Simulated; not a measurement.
# InCo3SnS2: the cell at several levels of theory

The task here is to estimate one member of a computed series from the others.

Program: an electronic-structure code. PAW datasets, plane waves, zero pressure. Calculated at 0 K for a non-magnetic cell.

## The structure to begin with

It is trigonal, R-3m (No. 166); a = 5.311 Å, c = 13.662 Å in the conventional setting, 15.89 Å³ an atom. Near In stand 6 Co at 2.74 Å and 6 S at 3.16 Å; near Co stand 2 S at 2.16 Å and 2 Sn at 2.66 Å and 2 In at 2.74 Å; near Sn stand 6 Co at 2.66 Å and 2 S at 3.03 Å; near S stand 3 Co at 2.16 Å and 1 Sn at 3.03 Å and 3 In at 3.16 Å.

Coordinates:

```xyz
7
Lattice="2.6553 1.5330 4.5540 -2.6553 1.5330 4.5540 0.0000 -3.0660 4.5540" Properties=species:S:1:pos:R:3 pbc="T T T"
In    0.0000    0.0000    6.8311
Co   -1.3276   -0.7665    4.5540
Co    0.0000    1.5330    4.5540
Co    1.3276   -0.7665    4.5540
Sn    0.0000    0.0000    0.0000
S     0.0000    0.0000    3.0254
S     0.0000    0.0000   10.6367
```

The first run:

input.yaml reads:

```yaml
crystal:
  lattice:
    - [2.6552620592, 1.5330162646, 4.5540399644]
    - [-2.6552620592, 1.5330162646, 4.5540399644]
    - [0.0, -3.0660325293, 4.5540399644]
  atoms:
    - { symbol: In, position: [0.5, 0.5, 0.5] }
    - { symbol: Co, position: [0.0, 0.5, 0.5] }
    - { symbol: Co, position: [0.5, 0.5, 0.0] }
    - { symbol: Co, position: [0.5, 0.0, 0.5] }
    - { symbol: Sn, position: [0.0, 0.0, 0.0] }
    - { symbol: S, position: [0.221443, 0.221443, 0.221443] }
    - { symbol: S, position: [0.778557, 0.778557, 0.778557] }
kpoints:
  mp_grid: { grid: [6, 6, 6] }
hamiltonian:
  xc: pbe
scf:
  occupations: { method: fermi_dirac, width: 0.02 }
relax:
  f_tol: 0.005
  cell: {}
```

Run with:

```
$ dft run input.yaml --threads 4 --pin off --max-ram 7372MiB --backend cpu --events-out ev --progress --plain --runs-dir out
```

Steps of the session up to this table: Relaxation with PBE; Relaxing with r2SCAN; Relaxation with PBEsol; Relaxation with LDA.

One of the session's tables, all rows but one given; the rest of the session is left out.

| level | a (Å) | c (Å) | volume (Å³/atom) |
| --- | --- | --- | --- |
| PBE | 5.303 | 13.644 | 15.824 |
| r2SCAN | ? | ? | ? |
| PBEsol | 5.218 | 13.390 | 15.032 |
| LDA | 5.172 | 13.241 | 14.606 |

Estimate the missing values for r2SCAN.

The run gave: a (Å): 5.252; c (Å): 13.527; volume (Å³/atom): 15.387. In the column «a (Å)» it lies between PBEsol (5.218) and PBE (5.303).

Wall time of the runs with 7 atoms in the input: PBE relaxation, 6.4 s; PBEsol relaxation, 7.5 s; LDA relaxation, 10 s; r2SCAN relaxation, 16 s. They ran on 4 threads of AMD EPYC 9R45 (Zen 5). This isn't a like-for-like benchmark. The hosts were shared, so the times are rough. The program was a development build.
